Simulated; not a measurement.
input.yaml

```yaml
crystal:
  lattice:
    - [3.3826817421, 0.0, 0.0]
    - [0.0, 3.3826817421, 0.0]
    - [0.0, 0.0, 27.3717101945]
  atoms:
    - { symbol: As, position: [0.0, 0.5, 0.3105396024] }
    - { symbol: B, position: [0.5, 0.5, 0.3542328386] }
    - { symbol: As, position: [0.5, 0.0, 0.3979260748] }
    - { symbol: B, position: [0.0, 0.0, 0.441619311] }
    - { symbol: As, position: [0.0, 0.5, 0.485485998] }
    - { symbol: B, position: [0.5, 0.5, 0.5284106427] }
    - { symbol: As, position: [0.5, 0.0, 0.5737804647] }
    - { symbol: B, position: [0.0, 0.0, 0.6105983366] }
    - { symbol: O, position: [0.5, 0.5, 0.6018301596], spin: 2.0 }
basis:
  ecutwfc: 500
kpoints:
  mp_grid: { grid: [8, 8, 1] }
hamiltonian:
  xc: r2scan
scf:
  occupations: { method: gaussian, width: 0.05 }
output:
  forces: true
  eigenvalues: true
  populations: true
  write_density: true
  write_potential: true
  elf: true
  volumetric_format: npy
magnetization:
  spin_polarized: true
relax:
  adjacent_minimum: "off"
  f_tol: 0.03
  max_steps: 70
  constraints: [{ sites: [0, 1, 2, 3] }]
efield:
  axis: 3
  dipole_correction: true
  ramp_width: 0.04
```

Command:
```bash
dft run input.yaml --threads 2 --pin off --max-ram 5120MiB --backend cpu --events-out ev --progress --plain --runs-dir out
```

Method: DFT r2SCAN, scalar-relativistic, plane waves, PAW.

Abridged output:

```
Pseudopotentials: kind: paw
Pseudopotential: As, paw, valence charge 15, recommended cutoff 500 eV (meta_gga)
Pseudopotential: B, paw, valence charge 3, recommended cutoff 500 eV (meta_gga)
Pseudopotential: O, paw, valence charge 6, recommended cutoff 500 eV (meta_gga)
Functional definition: r2SCAN
Crystal: 9 atoms, lattice volume = 313.202 Å³
Basis set: ecut = 500 eV, 7987 PW (Γ), exchange–correlation on 100×100×800 points (64 copies of the dense FFT grid, shifted against one another)
Bands: 49, of which v1, the nominal top of the filled ones, is band 39 counted from 1 (38 counted from 0)
Symmetry: 4 space group operations
k-points: 25 of 64
Initial density: superposition of atomic densities (neutral atoms: chi_scale 0, normalization atom)
Starting moments: Σ|m| = 2 μB on 1 of 9 sites
Initial wavefunctions: pseudopotential atomic-orbital guess
Functional: x = r2scan, c = r2scan; τ floored in thin density (d = 2e-4 eV/Å³)
SCF iter   1: F=—  HF=-20644.423564 eV  |F-HF|=—  |Δ(HF+E_count)|=         —  Δρ=4.18e-2 (↑2.31e-2 ↓4.18e-2) dr2=1.08e1  dr2_τ=2.69e-1  dr2_m=1.37e0  M=1.060 μB ∫|m|=1.194 μB  β_m=0.30  ethr=3.10e-3  p= 0.000 e·Å  D=-7.73e-8 V/Å  ΔV_dip=0.00 eV  dr2_dipole=5.42e-1  V_vac-E_F(+/−)=6.73/6.73 eV  ⟨swp⟩=7.6  Hψ=10204  notcnv=0  defer=12
efield: sawtooth ramp at fractional position 0.9406 (placed from the atoms, in the widest stretch of the axis that holds none; the zero of the levels goes with the place), width 0.0400; the density the first Hamiltonian is built on has a dipole p =  0.000 e·Å; the dipole correction subtracts the counter field D = -7.73e-8 V/Å, which shifts the + side's vacuum level by +0.00 eV against the − side's; the planar-averaged density in the ramp window peaks in size at 9.6e-7 e/Å³
spin=Collinear: LDOS preconditioning applied to the charge; magnetization (m = ρ↑ − ρ↓) channel mixes plain (no charge-response kernel on spin).
SCF iter   2: F=—  HF=-20643.976003 eV  |F-HF|=—  |Δ(HF+E_count)|=   4.48e-1  Δρ=3.03e-2 (↑1.48e-2 ↓3.03e-2) dr2=4.84e0  dr2_τ=2.01e-2  dr2_m=7.46e-1  M=1.109 μB ∫|m|=1.205 μB  β_m=0.30  ethr=3.10e-3  p=-0.003 e·Å  D=-1.73e-3 V/Å  ΔV_dip=0.05 eV  dr2_dipole=2.81e-1  V_vac-E_F(+/−)=6.46/6.41 eV  ⟨swp⟩=2.9  Hψ=3993  notcnv=0  defer=173  κ⁻¹=1.0e0(r=1)
SCF iter   3: F=—  HF=-20643.758904 eV  |F-HF|=—  |Δ(HF+E_count)|=   2.17e-1  Δρ=1.56e-2 (↑1.01e-2 ↓1.56e-2) dr2=4.77e-1  dr2_τ=1.64e-2  dr2_m=4.12e-1  M=1.039 μB ∫|m|=1.137 μB  β_m=0.30  ethr=3.10e-3  p=0.009 e·Å  D=5.36e-3 V/Å  ΔV_dip=-0.15 eV  dr2_dipole=6.15e-2  V_vac-E_F(+/−)=5.91/6.06 eV  ⟨swp⟩=3.1  Hψ=3787  notcnv=0  defer=173  κ⁻¹=2.3e-2(r=2)
SCF iter   4: F=—  HF=-20643.908416 eV  |F-HF|=—  |Δ(HF+E_count)|=   1.50e-1  Δρ=1.13e-2 (↑8.91e-3 ↓1.13e-2) dr2=9.47e-2  dr2_τ=5.61e-3  dr2_m=2.77e-1  M=0.934 μB ∫|m|=1.047 μB  β_m=0.30  ethr=6.11e-4  p=0.027 e·Å  D=1.56e-2 V/Å  ΔV_dip=-0.43 eV  dr2_dipole=1.01e-3  V_vac-E_F(+/−)=5.71/6.14 eV  ⟨swp⟩=2.4  Hψ=3395  notcnv=0  defer=182  κ⁻¹=1.5e-2(r=3)
SCF iter   5: F=—  HF=-20643.993873 eV  |F-HF|=—  |Δ(HF+E_count)|=   8.55e-2  Δρ=9.11e-3 (↑6.92e-3 ↓9.11e-3) dr2=6.22e-2  dr2_τ=3.19e-3  dr2_m=1.79e-1  M=0.914 μB ∫|m|=1.034 μB  β_m=0.30  ethr=1.21e-4  p=0.035 e·Å  D=2.01e-2 V/Å  ΔV_dip=-0.55 eV  dr2_dipole=5.38e-3  V_vac-E_F(+/−)=5.64/6.19 eV  ⟨swp⟩=2.2  Hψ=3254  notcnv=0  defer=187  κ⁻¹=6.1e-4(r=4)
SCF iter   6: F=—  HF=-20644.047231 eV  |F-HF|=—  |Δ(HF+E_count)|=   5.34e-2  Δρ=7.24e-3 (↑5.46e-3 ↓7.24e-3) dr2=4.30e-2  dr2_τ=1.98e-3  dr2_m=1.14e-1  M=0.928 μB ∫|m|=1.047 μB  β_m=0.30  ethr=7.97e-5  p=0.036 e·Å  D=2.09e-2 V/Å  ΔV_dip=-0.57 eV  dr2_dipole=7.15e-3  V_vac-E_F(+/−)=5.58/6.15 eV  ⟨swp⟩=2.1  Hψ=2906  notcnv=0  defer=184  κ⁻¹=8.4e-5(r=5)
SCF iter   7: F=—  HF=-20644.083088 eV  |F-HF|=—  |Δ(HF+E_count)|=   3.59e-2  Δρ=5.76e-3 (↑4.57e-3 ↓5.76e-3) dr2=1.85e-2  dr2_τ=1.31e-3  dr2_m=7.60e-2  M=1.002 μB ∫|m|=1.111 μB  β_m=0.30  ethr=5.52e-5  p=0.037 e·Å  D=2.15e-2 V/Å  ΔV_dip=-0.59 eV  dr2_dipole=3.48e-3  V_vac-E_F(+/−)=5.54/6.13 eV  ⟨swp⟩=2.0  Hψ=3028  notcnv=0  defer=178  κ⁻¹=5.8e-5(r=6)
SCF iter   8: F=—  HF=-20644.116485 eV  |F-HF|=—  |Δ(HF+E_count)|=   3.34e-2  Δρ=4.83e-3 (↑4.53e-3 ↓4.83e-3) dr2=2.03e-3  dr2_τ=1.01e-3  dr2_m=6.27e-2  M=1.157 μB ∫|m|=1.250 μB  β_m=1.20  ethr=2.37e-5  p=0.039 e·Å  D=2.23e-2 V/Å  ΔV_dip=-0.61 eV  dr2_dipole=1.59e-4  V_vac-E_F(+/−)=5.49/6.10 eV  ⟨swp⟩=2.1  Hψ=3324  notcnv=0  defer=175
Mixer restart at iter 8: flushing history
spin-set hold released at iteration 8 (site moments contracting): the magnetisation degrees of freedom join the quasi-Newton model from the next iteration; the mixer history was flushed
SCF iter   9: F=—  HF=-20644.334688 eV  |F-HF|=—  |Δ(HF+E_count)|=   2.18e-1  Δρ=4.33e-3 (↑4.33e-3 ↓3.58e-3) dr2=2.48e-2  dr2_τ=1.91e-3  dr2_m=4.21e-2  M=1.507 μB ∫|m|=1.615 μB  β_m=1.20  ethr=2.60e-6  p=0.038 e·Å  D=2.21e-2 V/Å  ΔV_dip=-0.60 eV  dr2_dipole=8.64e-3  V_vac-E_F(+/−)=5.52/6.12 eV  ⟨swp⟩=4.8  Hψ=5822  notcnv=0  defer=173  κ⁻¹=1.0e0(r=1)
SCF iter  10: F=—  HF=-20644.436580 eV  |F-HF|=—  |Δ(HF+E_count)|=   1.02e-1  Δρ=3.50e-3 (↑3.50e-3 ↓2.49e-3) dr2=2.75e-2  dr2_τ=1.20e-3  dr2_m=2.24e-2  M=1.535 μB ∫|m|=1.649 μB  β_m=1.20  ethr=2.60e-6  p=0.038 e·Å  D=2.18e-2 V/Å  ΔV_dip=-0.60 eV  dr2_dipole=8.41e-3  V_vac-E_F(+/−)=5.54/6.14 eV  ⟨swp⟩=3.3  Hψ=4697  notcnv=0  defer=165  κ⁻¹=6.6e-2(r=2)
SCF iter  11: F=—  HF=-20644.495647 eV  |F-HF|=—  |Δ(HF+E_count)|=   5.91e-2  Δρ=2.20e-3 (↑2.20e-3 ↓1.41e-3) dr2=1.16e-2  dr2_τ=4.13e-4  dr2_m=7.02e-3  M=1.536 μB ∫|m|=1.641 μB  β_m=1.20  ethr=2.60e-6  p=0.037 e·Å  D=2.13e-2 V/Å  ΔV_dip=-0.58 eV  dr2_dipole=1.52e-3  V_vac-E_F(+/−)=5.54/6.12 eV  ⟨swp⟩=3.4  Hψ=4563  notcnv=0  defer=165  κ⁻¹=3.8e-2(r=3)
SCF iter  12: F=—  HF=-20644.521950 eV  |F-HF|=—  |Δ(HF+E_count)|=   2.63e-2  Δρ=9.13e-4 (↑9.13e-4 ↓5.37e-4) dr2=3.76e-3  dr2_τ=7.52e-5  dr2_m=5.22e-4  M=1.541 μB ∫|m|=1.635 μB  β_m=1.20  ethr=2.60e-6  p=0.037 e·Å  D=2.11e-2 V/Å  ΔV_dip=-0.58 eV  dr2_dipole=4.55e-5  V_vac-E_F(+/−)=5.53/6.11 eV  ⟨swp⟩=3.0  Hψ=4443  notcnv=0  defer=166  κ⁻¹=1.2e-2(r=4)
SCF iter  13: F=—  HF=-20644.530052 eV  |F-HF|=—  |Δ(HF+E_count)|=   8.10e-3  Δρ=4.16e-4 (↑4.16e-4 ↓2.38e-4) dr2=1.41e-3  dr2_τ=1.25e-5  dr2_m=8.41e-5  M=1.534 μB ∫|m|=1.620 μB  β_m=1.20  ethr=2.60e-6  p=0.037 e·Å  D=2.12e-2 V/Å  ΔV_dip=-0.58 eV  dr2_dipole=2.41e-4  V_vac-E_F(+/−)=5.52/6.10 eV  ⟨swp⟩=2.6  Hψ=3792  notcnv=0  defer=166  κ⁻¹=1.8e-3(r=5)
SCF iter  14: F=—  HF=-20644.531145 eV  |F-HF|=—  |Δ(HF+E_count)|=   1.09e-3  Δρ=3.18e-4 (↑3.18e-4 ↓1.99e-4) dr2=1.82e-3  dr2_τ=7.79e-6  dr2_m=2.47e-5  M=1.530 μB ∫|m|=1.615 μB  β_m=1.20  ethr=1.81e-6  p=0.037 e·Å  D=2.11e-2 V/Å  ΔV_dip=-0.58 eV  dr2_dipole=5.57e-4  V_vac-E_F(+/−)=5.52/6.10 eV  ⟨swp⟩=2.0  Hψ=3190  notcnv=0  defer=166  κ⁻¹=2.9e-4(r=6)
SCF iter  15: F=—  HF=-20644.531652 eV  |F-HF|=—  |Δ(HF+E_count)|=   5.07e-4  Δρ=2.31e-4 (↑2.31e-4 ↓1.61e-4) dr2=1.62e-3  dr2_τ=4.47e-6  dr2_m=1.84e-5  M=1.525 μB ∫|m|=1.612 μB  β_m=1.20  ethr=1.81e-6  p=0.036 e·Å  D=2.09e-2 V/Å  ΔV_dip=-0.57 eV  dr2_dipole=6.04e-4  V_vac-E_F(+/−)=5.52/6.10 eV  ⟨swp⟩=2.0  Hψ=2803  notcnv=0  defer=166  κ⁻¹=1.2e-4(r=7)
   ...
spin=Collinear: LDOS preconditioning applied to the charge; magnetization (m = ρ↑ − ρ↓) channel mixes plain (no charge-response kernel on spin).
SCF iter   2: F=—  HF=-20645.955527 eV  |F-HF|=—  |Δ(HF+E_count)|=   1.74e-3  Δρ=2.37e-4 (↑2.37e-4 ↓1.82e-4) dr2=1.33e-3  dr2_τ=4.61e-6  dr2_m=1.00e-5  M=-0.630 μB ∫|m|=1.683 μB  β_m=1.20  ethr=1.24e-6  p=-0.087 e·Å  D=-5.02e-2 V/Å  ΔV_dip=1.37 eV  dr2_dipole=5.68e-4  V_vac-E_F(+/−)=7.47/6.10 eV  ⟨swp⟩=2.2  Hψ=3845  notcnv=0  defer=151  κ⁻¹=1.0e0(r=1)
SCF iter   3: F=—  HF=-20645.955545 eV  |F-HF|=—  |Δ(HF+E_count)|=   1.82e-5  Δρ=1.77e-4 (↑1.77e-4 ↓1.48e-4) dr2=1.10e-3  dr2_τ=1.69e-6  dr2_m=1.94e-6  M=-0.630 μB ∫|m|=1.681 μB  β_m=1.20  ethr=1.24e-6  p=-0.087 e·Å  D=-5.02e-2 V/Å  ΔV_dip=1.37 eV  dr2_dipole=4.89e-4  V_vac-E_F(+/−)=7.47/6.10 eV  ⟨swp⟩=1.0  Hψ=2290  notcnv=0  defer=151  κ⁻¹=9.3e-3(r=2)
SCF iter   4: F=—  HF=-20645.955506 eV  |F-HF|=—  |Δ(HF+E_count)|=   3.96e-5  Δρ=1.40e-4 (↑1.40e-4 ↓1.23e-4) dr2=4.00e-5  dr2_τ=4.56e-6  dr2_m=1.49e-5  M=-0.631 μB ∫|m|=1.674 μB  β_m=1.20  ethr=1.24e-6  p=-0.087 e·Å  D=-5.02e-2 V/Å  ΔV_dip=1.37 eV  dr2_dipole=3.12e-7  V_vac-E_F(+/−)=7.46/6.09 eV  ⟨swp⟩=2.0  Hψ=3200  notcnv=0  defer=151  κ⁻¹=2.6e-3(r=3)
SCF iter   5: F=—  HF=-20645.955553 eV  |F-HF|=—  |Δ(HF+E_count)|=   4.75e-5  Δρ=5.61e-5 (↑5.61e-5 ↓3.27e-5) dr2=1.97e-5  dr2_τ=4.13e-7  dr2_m=1.65e-6  M=-0.634 μB ∫|m|=1.679 μB  β_m=1.20  ethr=5.13e-8  p=-0.087 e·Å  D=-5.03e-2 V/Å  ΔV_dip=1.38 eV  dr2_dipole=4.37e-6  V_vac-E_F(+/−)=7.47/6.09 eV  ⟨swp⟩=2.7  Hψ=3366  notcnv=0  defer=151  κ⁻¹=1.7e-3(r=4)
SCF iter   6: F=—  HF=-20645.955563 eV  |F-HF|=—  |Δ(HF+E_count)|=   9.66e-6  Δρ=1.51e-5 (↑1.51e-5 ↓6.09e-6) dr2=3.71e-6  dr2_τ=2.16e-8  dr2_m=1.04e-7  M=-0.635 μB ∫|m|=1.681 μB  β_m=1.20  ethr=2.53e-8  p=-0.087 e·Å  D=-5.03e-2 V/Å  ΔV_dip=1.38 eV  dr2_dipole=3.74e-7  V_vac-E_F(+/−)=7.47/6.09 eV  ⟨swp⟩=2.0  Hψ=3222  notcnv=0  defer=151  κ⁻¹=1.4e-4(r=5)
SCF iter   7: F=—  HF=-20645.955565 eV  |F-HF|=—  |Δ(HF+E_count)|=   2.24e-6  Δρ=8.61e-6 (↑8.61e-6 ↓4.18e-6) dr2=1.55e-6  dr2_τ=8.36e-9  dr2_m=3.22e-8  M=-0.635 μB ∫|m|=1.682 μB  β_m=1.20  ethr=4.75e-9  p=-0.087 e·Å  D=-5.03e-2 V/Å  ΔV_dip=1.38 eV  dr2_dipole=1.44e-7  V_vac-E_F(+/−)=7.47/6.09 eV  ⟨swp⟩=2.0  Hψ=3237  notcnv=0  defer=151  κ⁻¹=7.2e-5(r=6)
SCF iter   8: F=-20645.955566 eV  HF=-20645.955566 eV  |F-HF|=1.88e-7  |Δ(HF+E_count)|=   3.52e-7  Δρ=3.24e-6 (↑2.74e-6 ↓3.24e-6) dr2=9.72e-8  dr2_τ=1.64e-9  dr2_m=3.91e-9  M=-0.636 μB ∫|m|=1.683 μB  ethr=1.25e-9  p=-0.087 e·Å  D=-5.03e-2 V/Å  ΔV_dip=1.38 eV  dr2_dipole=5.85e-10  V_vac-E_F(+/−)=7.47/6.09 eV  ⟨swp⟩=16.1  Hψ=18335  notcnv=0
SCF 11 converged in 8 iterations: F = -20645.955566 eV  dr2 = 9.72e-8
relax step  11: F+E_penalty+E_count = -20645.95556572 eV  Δ(F+E_penalty+E_count) = -2.679e-4 eV  max|allowed force component| = 1.055e-2 eV/Å  Δτ_max = 0.0070 Å  (8 SCF iters, dr2 threshold 9.76e-7 eV, accepted)
SCF iter   1: F=—  HF=-20645.955566 eV  |F-HF|=—  |Δ(HF+E_count)|=         —  Δρ=3.24e-6 (↑2.74e-6 ↓3.24e-6) dr2=9.72e-8  dr2_τ=1.64e-9  dr2_m=3.91e-9  M=-0.636 μB ∫|m|=1.683 μB  β_m=1.20  ethr=1.25e-10  p=-0.087 e·Å  D=-5.03e-2 V/Å  ΔV_dip=1.38 eV  dr2_dipole=5.87e-10  V_vac-E_F(+/−)=7.47/6.09 eV  ⟨swp⟩=1.0  Hψ=6100  notcnv=0
efield: sawtooth ramp at fractional position 0.9406 (handed on by an earlier solve), width 0.0400; the density the first Hamiltonian is built on has a dipole p = -0.087 e·Å; the dipole correction subtracts the counter field D = -5.03e-2 V/Å, which shifts the + side's vacuum level by +1.38 eV against the − side's; the planar-averaged density in the ramp window peaks in size at 3.8e-7 e/Å³
spin=Collinear: LDOS preconditioning applied to the charge; magnetization (m = ρ↑ − ρ↓) channel mixes plain (no charge-response kernel on spin).
SCF iter   2: F=-20645.955566 eV  HF=-20645.955566 eV  |F-HF|=6.32e-8  |Δ(HF+E_count)|=   1.49e-7  Δρ=1.99e-6 (↑1.91e-6 ↓1.99e-6) dr2=5.79e-8  dr2_τ=5.72e-10  dr2_m=1.33e-9  M=-0.635 μB ∫|m|=1.683 μB  ethr=1.25e-10  p=-0.087 e·Å  D=-5.03e-2 V/Å  ΔV_dip=1.38 eV  dr2_dipole=1.10e-8  V_vac-E_F(+/−)=7.47/6.09 eV  ⟨swp⟩=7.3  Hψ=14085  notcnv=0
SCF 12 converged in 2 iterations: F = -20645.955566 eV  dr2 = 5.79e-8
relax step  12: F+E_penalty+E_count = -20645.95556575 eV  Δ(F+E_penalty+E_count) = -2.357e-8 eV  max|allowed force component| = 1.055e-2 eV/Å  Δτ_max = 0.0000 Å  (2 SCF iters, accepted)
SCF iter   1: F=—  HF=-20645.955566 eV  |F-HF|=—  |Δ(HF+E_count)|=         —  Δρ=1.99e-6 (↑1.91e-6 ↓1.99e-6) dr2=5.78e-8  dr2_τ=5.72e-10  dr2_m=1.33e-9  M=-0.635 μB ∫|m|=1.683 μB  β_m=1.20  ethr=7.57e-11  p=-0.087 e·Å  D=-5.03e-2 V/Å  ΔV_dip=1.38 eV  dr2_dipole=1.10e-8  V_vac-E_F(+/−)=7.47/6.09 eV  ⟨swp⟩=1.0  Hψ=6822  notcnv=0
efield: sawtooth ramp at fractional position 0.9406 (kept from the solve that this one continues, or follows in the run), width 0.0400; the density the first Hamiltonian is built on has a dipole p = -0.087 e·Å; the dipole correction subtracts the counter field D = -5.03e-2 V/Å, which shifts the + side's vacuum level by +1.38 eV against the − side's; the planar-averaged density in the ramp window peaks in size at 3.8e-7 e/Å³
spin=Collinear: LDOS preconditioning applied to the charge; magnetization (m = ρ↑ − ρ↓) channel mixes plain (no charge-response kernel on spin).
SCF iter   2: F=-20645.955566 eV  HF=-20645.955566 eV  |F-HF|=9.73e-9  |Δ(HF+E_count)|=   5.12e-8  Δρ=1.49e-6 (↑1.49e-6 ↓1.33e-6) dr2=6.22e-8  dr2_τ=3.12e-10  dr2_m=8.85e-10  M=-0.635 μB ∫|m|=1.682 μB  ethr=7.41e-11  p=-0.087 e·Å  D=-5.03e-2 V/Å  ΔV_dip=1.38 eV  dr2_dipole=2.73e-8  V_vac-E_F(+/−)=7.47/6.09 eV  ⟨swp⟩=8.8  Hψ=13653  notcnv=0
SCF 13 converged in 2 iterations: F = -20645.955566 eV  dr2 = 6.22e-8
WARN: The output density's exchange-correlation potential varies sharply where the density is thin. Do not read a vacuum level from v_tot or v_xc, or from such a field of the output density. On a cell that repeats whose density bears no net charge and no dipole along the vacuum's axis use v_es (v_loc + v_h of the components); under efield.dipole_correction with no amplitude use v_es + v_field, which holds any external_charges[].barrier, or the levels of the report's work_function block, which leave it out; under a non-zero efield.amplitude the vacuum is tilted and has no level; on a cell that repeats and bears such a dipole with no correction it is tilted too, and efield.dipole_correction wi ...
SCF converged after 2 iterations
Stability not checked: this state was not tested for a lower state beside it, because the mixer in use, unlike msr1, does not test its closes by its own steps (another_mixer; see scf.mixing.algorithm and scf.lower_state_search)
Magnetization: -0.6353 μB (38.6823 up, 39.3177 down)
Absolute magnetization: 1.6836 μB (∫|ρ↑−ρ↓|, with the PAW one-centre terms)
Spin contamination: 0.3928 ħ² per cell (⟨S²⟩ above its minimum at these occupations)
Per-site moments (μB) at R_I (Å): [(-0.02148163, 0.85447768), (-0.01599469, 0.85447768), (-0.00754552, 0.85447768), (-0.02342762, 0.85447768), (-0.00432021, 0.85255458), (-0.02734686, 0.85255458), (-0.03562498, 0.83357692), (0.22594904, 0.83357692), (-0.84527341, 1.00172184)]
Free energy (F): -20645.955566 eV
Harris-Foulkes:  -20645.955566 eV  (|F-HF|=9.73e-9)
Internal energy: -20645.952283 eV  (E = F + TS)
E sigma→0 (E₀):  -20645.953924 eV
Entropy (-TS):   -0.003283 eV (-0.365 meV/atom)
Fermi energy:    -0.426960 eV
Dipole field:    D = -0.050458 V/Å  (p = -0.087335 e·Å, saw-weighted, corrected)
Work function:   Φ+ = 7.4694 eV   Φ− = 6.0883 eV
Levels:          The Fermi level and band energies are counted from a zero that moves with the ramp; work functions are not
--- Per-component energies (eV) ---
  E_band       = -1716.921126
  E_kinetic    = 761.304864
  E_local      = -92150.583897  (includes V_loc(G=0)·N_el)
  E_nonlocal   = -2581.169048
  E_hartree    = 45995.789150
  E_xc         = -487.571162
  E_vxc        = -597.636657  (∫ρ·V_xc dr)
  E_paw        = -7873.676850  (= ΣΔE_a)
  E_vpaw       = 826.786391  (= ΣTr[D̂ρ^β])
  E_aug_tail   = 0.000902  (compensation charges beyond the density's cutoff)
  E_vtau       = 32.451315  (kinetic-family band-sum trace: ∫τ·v_τ [+ j·A + Jᵃ·Aᵃ] dr)
  E_efield     = 0.002203  (sawtooth field / dipole correction)
  E_vefield    = 0.373835  (∫n·V_field dr)
  E_ewald      = 35695.886895
  E_core_change = -5.935340  (= ΣΔE_core)
  E_smearing   = -0.003283  (= −TS)
--- Forces (eV/Å), atoms counted from 1 ---
  atom   1  As     0.00000000     0.00000000    -0.18375821
  atom   2  B      0.00000000     0.00000000     0.11748615
  atom   3  As     0.00000000     0.00000000     0.10380160
  atom   4  B      0.00000000     0.00000000    -0.02811800
  atom   5  As     0.00000000     0.00000000    -0.01056363
  atom   6  B      0.00000000     0.00000000     0.00506261
  atom   7  As     0.00000000     0.00000000     0.00015657
  atom   8  B      0.00000000     0.00000000    -0.00002920
  atom   9  O      0.00000000     0.00000000    -0.00401033
--- Band table (eV; the first three rows and the last of 50) ---
  k-point 0 ↑: bands = ["-36.8930", "-36.8930", "-36.8918", "-36.8815", "-36.8585", "-36.7431", "-36.7348", "-36.7342", "-36.7191", "-36.7079", "-36.5777", "-36.5735", "-36.5710", "-36.5606", "-36.5369", "-36.0690", "-36.0199", "-35.9840", "-35.8831", "-35.8674", "-17.8945", "-15.6558", "-14.5195", "-13.1426", "-11.5893", "-7.8780", "-5.5540", "-4.2919", "-3.9546", "-3.5388", "-3.2095", "-3.1383", "-2.3100", "-1.9531", "-1.9197", "-0.8414", "-0.5856", "-0.3209", "0.2463", "0.3374", "1.7668", "2.0167", "2.3945", "2.7814", "3.3486", "3.6952", "3.8917", "4.5416", "4.6281"]
  k-point 1 ↑: bands = ["-36.8938", "-36.8917", "-36.8914", "-36.8812", "-36.8589", "-36.7417", "-36.7347", "-36.7346", "-36.7186", "-36.7084", "-36.5776", "-36.5730", "-36.5715", "-36.5593", "-36.5374", "-36.0676", "-36.0203", "-35.9844", "-35.8830", "-35.8673", "-17.8095", "-15.4890", "-14.3850", "-13.0646", "-11.5602", "-7.9109", "-5.9301", "-4.6236", "-4.2075", "-4.1461", "-3.4045", "-3.2658", "-2.5140", "-2.2157", "-1.5240", "-1.2055", "-0.8325", "-0.2796", "0.1029", "0.2116", "1.6081", "2.1786", "2.8999", "3.3595", "3.7161", "3.9964", "4.2264", "4.6252", "4.9927"]
  k-point 2 ↑: bands = ["-36.8952", "-36.8916", "-36.8881", "-36.8802", "-36.8599", "-36.7387", "-36.7357", "-36.7345", "-36.7171", "-36.7095", "-36.5775", "-36.5729", "-36.5716", "-36.5557", "-36.5385", "-36.0642", "-36.0211", "-35.9853", "-35.8830", "-35.8671", "-17.5900", "-15.0022", "-14.0152", "-12.8902", "-11.5744", "-8.0540", "-7.0865", "-5.7778", "-5.2780", "-3.9838", "-3.7275", "-3.3612", "-3.0259", "-1.9774", "-1.4277", "-1.0190", "-0.8782", "-0.8670", "-0.3205", "0.0517", "0.5296", "2.7181", "2.9954", "3.7302", "3.9324", "4.4476", "4.8818", "5.5488", "6.1923"]
  k-point 24 ↓: bands = ["-36.9152", "-36.9119", "-36.8944", "-36.8840", "-36.8769", "-36.7415", "-36.7383", "-36.7255", "-36.7164", "-36.7139", "-36.5835", "-36.5794", "-36.5623", "-36.5528", "-36.5445", "-36.0606", "-36.0296", "-35.9982", "-35.8958", "-35.8691", "-18.9460", "-11.9972", "-11.6890", "-11.4787", "-10.0554", "-8.8636", "-8.7849", "-8.3191", "-8.0318", "-6.1403", "-5.3288", "-5.0982", "-5.0753", "-4.6959", "-4.3773", "-4.3239", "-2.0963", "-2.0412", "-1.7536", "-1.7526", "0.5821", "1.7538", "2.8966", "3.1095", "3.6567", "4.1360", "5.2913", "6.2012", "6.3555"]
--- Relaxed structure (12 steps of the walk, 11 accepted, 0 SCFs on fresh bases) ---
  F+E_penalty+E_count = -20645.95556575 eV   max|allowed force component| = 1.055e-2 eV/Å
  atoms:
    - { symbol: As, position: [0.0, 0.5, 0.3105396024] }
    - { symbol: B, position: [0.5, 0.5, 0.3542328386] }
    - { symbol: As, position: [0.5, 0.0, 0.3979260748] }
    - { symbol: B, position: [0.0, 0.0, 0.441619311] }
    - { symbol: As, position: [0.0, 0.5, 0.48553448] }
    - { symbol: B, position: [0.5, 0.5, 0.52893204] }
    - { symbol: As, position: [0.5, 0.0, 0.57518015] }
    - { symbol: B, position: [0.0, 0.0, 0.61558241] }
    - { symbol: O, position: [0.5, 0.5, 0.63884356] }
--- Löwdin populations: 9 sites ---
  site symbol q [e]    m [muB]
     0     As     14.7203    -0.0790
     1      B      3.5674    -0.0178
     2     As     14.3422    -0.0134
     3      B      3.5658    -0.0373
     4     As     14.3688    -0.0041
     5      B      3.5873    -0.0466
     6     As     14.2088    -0.0775
     7      B      2.9175     0.5481
     8      O      6.4496    -0.9120
  spilling = 0.003491 (of n_electrons = 78.000000)
```

The relaxation met its thresholds.

The run took 10 min on 2 threads of Intel(R) Xeon(R) 6975P-C (Granite Rapids), with other jobs on the host, peak memory 1.7 GiB.

The state reached may not be the lowest one.